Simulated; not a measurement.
# Al, Al63 defect cell, Al63Cu defect cell and more: relaxing cell and atoms, single point and relaxing the atoms, part 2 of 2

The task, for Al, Al63 defect cell, Al63Cu defect cell and more: 6 runs in a chain (relaxing cell and atoms, single point and relaxing the atoms).

DFT PBE, scalar-relativistic, plane waves, PAW.

### Step 6. Relaxing the atoms: Al63Cu defect cell

It takes the final geometry of step 3: atom 1 becomes Cu.

input.yaml reads:

```yaml
crystal:
  lattice:
    - [0.0, 8.0808424572, 8.0808424572]
    - [8.0808424572, 0.0, 8.0808424572]
    - [8.0808424572, 8.0808424572, 0.0]
  atoms:
    - { symbol: Cu, position: [0.0, 0.0, 0.0] }
    - { symbol: Al, position: [0.0, 0.0, 0.25] }
    - { symbol: Al, position: [0.0, 0.0, 0.5] }
    - { symbol: Al, position: [0.0, 0.0, 0.75] }
    - { symbol: Al, position: [0.0, 0.25, 0.0] }
    - { symbol: Al, position: [0.0, 0.25, 0.25] }
    - { symbol: Al, position: [0.0, 0.25, 0.5] }
    - { symbol: Al, position: [0.0, 0.25, 0.75] }
    - { symbol: Al, position: [0.0, 0.5, 0.0] }
    - { symbol: Al, position: [0.0, 0.5, 0.25] }
    - { symbol: Al, position: [0.0, 0.5, 0.5] }
    - { symbol: Al, position: [0.0, 0.5, 0.75] }
    - { symbol: Al, position: [0.0, 0.75, 0.0] }
    - { symbol: Al, position: [0.0, 0.75, 0.25] }
    - { symbol: Al, position: [0.0, 0.75, 0.5] }
    - { symbol: Al, position: [0.0, 0.75, 0.75] }
    - { symbol: Al, position: [0.25, 0.0, 0.0] }
    - { symbol: Al, position: [0.25, 0.0, 0.25] }
    - { symbol: Al, position: [0.25, 0.0, 0.5] }
    - { symbol: Al, position: [0.25, 0.0, 0.75] }
    - { symbol: Al, position: [0.25, 0.25, 0.0] }
    - { symbol: Al, position: [0.25, 0.25, 0.25] }
    - { symbol: Al, position: [0.25, 0.25, 0.5] }
    - { symbol: Al, position: [0.25, 0.25, 0.75] }
    - { symbol: Al, position: [0.25, 0.5, 0.0] }
    - { symbol: Al, position: [0.25, 0.5, 0.25] }
    - { symbol: Al, position: [0.25, 0.5, 0.5] }
    - { symbol: Al, position: [0.25, 0.5, 0.75] }
    - { symbol: Al, position: [0.25, 0.75, 0.0] }
    - { symbol: Al, position: [0.25, 0.75, 0.25] }
    - { symbol: Al, position: [0.25, 0.75, 0.5] }
    - { symbol: Al, position: [0.25, 0.75, 0.75] }
    - { symbol: Al, position: [0.5, 0.0, 0.0] }
    - { symbol: Al, position: [0.5, 0.0, 0.25] }
    - { symbol: Al, position: [0.5, 0.0, 0.5] }
    - { symbol: Al, position: [0.5, 0.0, 0.75] }
    - { symbol: Al, position: [0.5, 0.25, 0.0] }
    - { symbol: Al, position: [0.5, 0.25, 0.25] }
    - { symbol: Al, position: [0.5, 0.25, 0.5] }
    - { symbol: Al, position: [0.5, 0.25, 0.75] }
    - { symbol: Al, position: [0.5, 0.5, 0.0] }
    - { symbol: Al, position: [0.5, 0.5, 0.25] }
    - { symbol: Al, position: [0.5, 0.5, 0.5] }
    - { symbol: Al, position: [0.5, 0.5, 0.75] }
    - { symbol: Al, position: [0.5, 0.75, 0.0] }
    - { symbol: Al, position: [0.5, 0.75, 0.25] }
    - { symbol: Al, position: [0.5, 0.75, 0.5] }
    - { symbol: Al, position: [0.5, 0.75, 0.75] }
    - { symbol: Al, position: [0.75, 0.0, 0.0] }
    - { symbol: Al, position: [0.75, 0.0, 0.25] }
    - { symbol: Al, position: [0.75, 0.0, 0.5] }
    - { symbol: Al, position: [0.75, 0.0, 0.75] }
    - { symbol: Al, position: [0.75, 0.25, 0.0] }
    - { symbol: Al, position: [0.75, 0.25, 0.25] }
    - { symbol: Al, position: [0.75, 0.25, 0.5] }
    - { symbol: Al, position: [0.75, 0.25, 0.75] }
    - { symbol: Al, position: [0.75, 0.5, 0.0] }
    - { symbol: Al, position: [0.75, 0.5, 0.25] }
    - { symbol: Al, position: [0.75, 0.5, 0.5] }
    - { symbol: Al, position: [0.75, 0.5, 0.75] }
    - { symbol: Al, position: [0.75, 0.75, 0.0] }
    - { symbol: Al, position: [0.75, 0.75, 0.25] }
    - { symbol: Al, position: [0.75, 0.75, 0.5] }
    - { symbol: Al, position: [0.75, 0.75, 0.75] }
scf:
  occupations: { method: methfessel_paxton, width: 0.1 }
output:
  forces: true
  stress: false
  eigenvalues: true
hamiltonian:
  xc: pbe
kpoints:
  mp_grid: { grid: [4, 4, 4] }
relax:
  f_tol: 0.02
  adjacent_minimum: "off"
```

Started as:

```bash
$ dft run input.yaml --threads 4 --pin off --max-ram 14336MiB --backend cpu --events-out ev --progress --plain --runs-dir out
```

Standard output, shortened:

```text
Warning: RAYON_NUM_THREADS=4 ignored (pool sized by the plan → 4); use --threads N
[...]
Pseudopotentials: kind: paw
Pseudopotential: Cu, paw, valence charge 19, recommended cutoff 420 eV (normal), Cu.paw
Pseudopotential: Al, paw, valence charge 3, recommended cutoff 420 eV (normal), Al.paw
Functional definition: PBE
[...]
Crystal: 64 atoms, lattice volume = 1055.358 Å³
Basis set: ecut = 420 eV, 20539 PW (Γ), exchange–correlation on 160×160×160 points (8 copies of the dense FFT grid, shifted against one another)
Bands: 168, of which v1, the nominal top of the filled ones, is band 104 counted from 1 (103 counted from 0)
Symmetry: 48 space group operations
Space group: Fm-3m (ITA 225), of the structure as read, at distance tolerance 1.0e-4 Å
k-points: 8 of 64
[...]
    - { symbol: Al, position: [0.7504868300027824, -0.00013095905491800064, 0.7504868300027823] }
    - { symbol: Al, position: [0.754006848962927, 0.24599315103707303, -5.551115123125783e-17] }
    - { symbol: Al, position: [0.7499624433871948, 0.2500375566128053, 0.25003755661280525] }
    - { symbol: Al, position: [0.7505292118563567, 0.24947078814364332, 0.5] }
    - { symbol: Al, position: [0.7499624433871946, 0.25003755661280536, 0.7499624433871945] }
    - { symbol: Al, position: [0.7504868300027825, 0.4991572990493532, -0.00013095905491811166] }
    - { symbol: Al, position: [0.7505292118563567, 0.5, 0.24947078814364332] }
    - { symbol: Al, position: [0.7505292118563567, 0.5, 0.5] }
    - { symbol: Al, position: [0.7504868300027824, 0.49915729904935324, 0.7504868300027823] }
    - { symbol: Al, position: [0.7504868300027824, 0.7504868300027824, -0.00013095905491800064] }
    - { symbol: Al, position: [0.7499624433871946, 0.7499624433871946, 0.25003755661280536] }
    - { symbol: Al, position: [0.7504868300027824, 0.7504868300027824, 0.49915729904935324] }
    - { symbol: Al, position: [0.75, 0.75, 0.75] }
```

Run time: 85 s. Hardware: 4 threads of Intel Xeon Platinum 8375C at 2.90GHz (Ice Lake), shared host; peak memory 4.8 GiB.

Step by step:

```csv
step,energy from step 1 (eV/cell),largest force component (eV/Å)
1,0.0000,0.1852
2,-0.0716,0.0396
3,-0.0752,0.0020
```

Step 1 is the start.

### Step 7. Relaxing the atoms: Al62Cu defect cell

It takes the final geometry of step 3: atom 2 becomes Cu; 1 atom is removed.

input.yaml: that of step 6 with these lines changed.

```diff
@@ -6,4 +6,3 @@
   atoms:
-    - { symbol: Cu, position: [0.0, 0.0, 0.0] }
-    - { symbol: Al, position: [0.0, 0.0, 0.25] }
+    - { symbol: Cu, position: [0.0, 0.0, 0.25] }
     - { symbol: Al, position: [0.0, 0.0, 0.5] }
```

Started as:

```bash
$ dft run input.yaml --threads 4 --pin off --max-ram 14336MiB --backend cpu --events-out ev --progress --plain --runs-dir out
```

Standard output, shortened:

```text
Warning: RAYON_NUM_THREADS=4 ignored (pool sized by the plan → 4); use --threads N
[...]
[... 4 set-up lines as earlier in the session ...]
[...]
Crystal: 63 atoms, lattice volume = 1055.358 Å³
Basis set: ecut = 420 eV, 20539 PW (Γ), exchange–correlation on 160×160×160 points (8 copies of the dense FFT grid, shifted against one another)
Bands: 166, of which v1, the nominal top of the filled ones, is band 103 counted from 1 (102 counted from 0)
Symmetry: 4 space group operations
Space group: Imm2 (ITA 44), of the structure as read, at distance tolerance 1.0e-4 Å
k-points: 18 of 64 (time reversal used)
[...]
    - { symbol: Al, position: [0.7522823616254062, 0.24771763837459382, -0.0014457868020707476] }
    - { symbol: Al, position: [0.7529143123101694, 0.24708568768983064, 0.2509334883323213] }
    - { symbol: Al, position: [0.7501401241256704, 0.2498598758743295, 0.5004336609652393] }
    - { symbol: Al, position: [0.7502162853462644, 0.24978371465373556, 0.7494879924047722] }
    - { symbol: Al, position: [0.7504490102592576, 0.4989421850439042, 0.0004888027541615214] }
    - { symbol: Al, position: [0.7510710147398818, 0.4996818682713307, 0.24942712053515836] }
    - { symbol: Al, position: [0.7511949383506407, 0.5005969337134635, 0.49882521487637865] }
    - { symbol: Al, position: [0.7505225097271455, 0.5006513832095307, 0.7490855432548436] }
    - { symbol: Al, position: [0.7500965518854211, 0.7500965518854211, -0.0001390858785641491] }
    - { symbol: Al, position: [0.7516297335766335, 0.7516297335766335, 0.24901585696275275] }
    - { symbol: Al, position: [0.750891275224399, 0.750891275224399, 0.4986148477728951] }
    - { symbol: Al, position: [0.7505332230450318, 0.7505332230450318, 0.7493189597668483] }
```

Run time: 4.2 min. Hardware: 4 threads of Intel Xeon Platinum 8375C at 2.90GHz (Ice Lake), shared host; peak memory 4.8 GiB.

The steps of the relaxation:

| step | energy from step 1 (eV/cell) | largest force component (eV/Å) |
| --- | --- | --- |
| 1 | 0.0000 | 0.3547 |
| 2 | -0.1731 | 0.0783 |
| 3 | -0.1821 | 0.0225 |
| 4 | -0.1830 | 0.0027 |

Step 1 is the start.

### Step 8. Summary of results

The summary covers parts 1 to 2.

| step | system | set | k mesh | energy above the lowest (eV) | gap on the mesh (eV) | time |
| --- | --- | --- | --- | --- | --- | --- |
| 2 | Al | A | 20×20×20 | n/a | 0.00 | 1.8 s |
| 3 | Al | B | 4×4×4 | n/a | 0.00 | 20 s |
| 4 | Al63 defect cell | C | 4×4×4 | 0.000 | 0.00 | 78 s |
| 5 | Al63 defect cell | C | 4×4×4 | 0.562 | 0.00 | 3.5 min |
| 6 | Al63Cu defect cell | D | 4×4×4 | n/a | 0.00 | 85 s |
| 7 | Al62Cu defect cell | E | 4×4×4 | n/a | 0.00 | 4.2 min |

Energies compare only among runs of one formula, size, charge, level and basis; each such set counts from its lowest member. The letters name the sets, whose settings differ as the inputs show.

| quantity | value |
| --- | --- |
| relaxed cell, step 2 (conventional) | a = 4.040 Å, b = 4.040 Å, c = 4.040 Å, α = 90.00°, β = 90.00°, γ = 90.00° |

Against the measured lattice constant a of Al, 4.0495 Å (quoted in “The interpretation of polycrystalline coherent inelastic neutron scattering from aluminium”, 2013, pmc:3831299), the calculated 4.040 Å is off by -0.2 %. That is the cell relaxed with PBE, without thermal expansion or zero-point motion.
